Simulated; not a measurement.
Crystal: HgS.

```
Hg S
1.0
     4.14500    0.00000    0.00000
    -2.07250    3.58968    0.00000
     0.00000    0.00000    9.49600
Hg S
3 3
Direct
  0.28020 0.28020 0.00000
  0.00000 0.71980 0.33333
  0.71980 0.00000 0.66667
  0.51110 0.51110 0.50000
  0.00000 0.48890 0.83333
  0.48890 0.00000 0.16667
```

Measurements of this composition are mostly on another form, of space group No. 152.

- Program: an electronic-structure code
- Task: single point
- Functional: PBE
- Potentials or basis: built-in PAW
- Cutoff: 420 eV (not typed: the program's choice for these potentials)
- k mesh: 8 × 8 × 3
- Occupations: fermi-dirac, width 0.05 eV
- Spin: no spin polarisation

On this cell: pressure 4.2 GPa; largest force 0.336 eV/Å; band gap on the k mesh 1.42 eV, indirect (least direct gap 1.45 eV).

The same run follows on a disturbed copy (atoms moved at random, drawn with an rms of 0.05 Å):

```
Hg S
1.0
     4.14500    0.00000    0.00000
    -2.07250    3.58968    0.00000
     0.00000    0.00000    9.49600
Hg S
3 3
Direct
  0.28281 0.28257 0.99978
  0.00184 0.71892 0.33304
  0.71307 0.98856 0.66646
  0.49238 0.49475 0.50342
  0.98665 0.47000 0.83028
  0.48572 0.00359 0.17053
```

Q: What does the disturbed cell give?

A: The energy moves by +8.0 meV/atom; pressure 4.3 GPa; largest force 0.992 eV/Å; band gap on the k mesh 1.37 eV, indirect (least direct gap 1.42 eV).

Forces on the atoms (eV/Å):
```
Hg  -0.053 -0.061 -0.035
Hg  -0.641 -0.393  0.647
Hg  -0.009 -0.246 -0.172
S    0.244 -0.083 -0.499
S   -0.128  0.612  0.421
S    0.586  0.171 -0.363
```

Stress tensor (GPa, compression positive):
```
3.56 0.06 0.01
0.06 4.73 0.70
0.01 0.70 4.60
```

Caveats: odd divisions of the mesh miss points on the zone boundary, where band edges often lie, so the gap on the mesh can be too wide; spin-orbit coupling is left out, which moves the levels of the heavy elements.

A k mesh can miss the band edges.

Time and hardware: of two timed runs behind this (PBE single point; inputs of 6 atoms), the shorter took 4.6 s of wall time and the longer 18 s, on 2 threads of Arm Neoverse V2. Launch command: `dft run input.yaml --threads 2 --pin off --max-ram 5120MiB --backend cpu --events-out ev --progress --plain --runs-dir out`. The hosts were shared with other jobs. The program was a development build.
